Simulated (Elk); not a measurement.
Mg in Elk: convergence with swidth ev

The system is Mg.

```
CELL_PARAMETERS angstrom
-1.83599 1.83599 1.67940
1.83599 -1.83599 1.67940
1.83599 1.83599 -1.67940
ATOMIC_POSITIONS crystal
Mg 0.00000 0.00000 0.00000
```

This isn't the form of Mg at room conditions, which is hcp.

```yaml
Program: Elk 11.2.3 (patched build)
Task: convergence study
Functional: PBEsol
Potentials_or_basis: APW+lo
rgkmax: 8
k_mesh: 11 × 11 × 11
Occupations: fermi-dirac, width 0.3 eV
Spin: no spin polarisation
```

These are the settings of the first run; the series varies swidth ev, with any setting tied to it.

Hardware: 4 threads of Arm Neoverse V1 (shared host).

Question: The values tried are 0.3 eV, 0.2 eV, 0.15 eV, 0.1 eV, 0.05 eV, 0.025 eV, 0.01 eV, loosest first. From which on does the energy stay within 1 meV/atom of the tightest run that finished?

Answer: From 0.2 eV on.

```
swidth ev  energy less the tightest run, at zero smearing (meV/atom)  SCF cycles  CPU time (s)  peak memory (GiB)
   0.3 eV                                                       1.38          13            19               0.07
   0.2 eV                                                       0.60          13            19               0.07
  0.15 eV                                                       0.15          13            18               0.07
   0.1 eV                                                       0.00          13            18               0.07
  0.05 eV                                                       0.17          13            18               0.07
 0.025 eV                                                       0.05          13            18               0.07
  0.01 eV                                                       0.00          13            18               0.07
```

Narrower smearing needs a denser k mesh, so at a fixed mesh the narrowest width isn't the most accurate. The tightest run that finished is the yardstick and may itself not be fully converged.
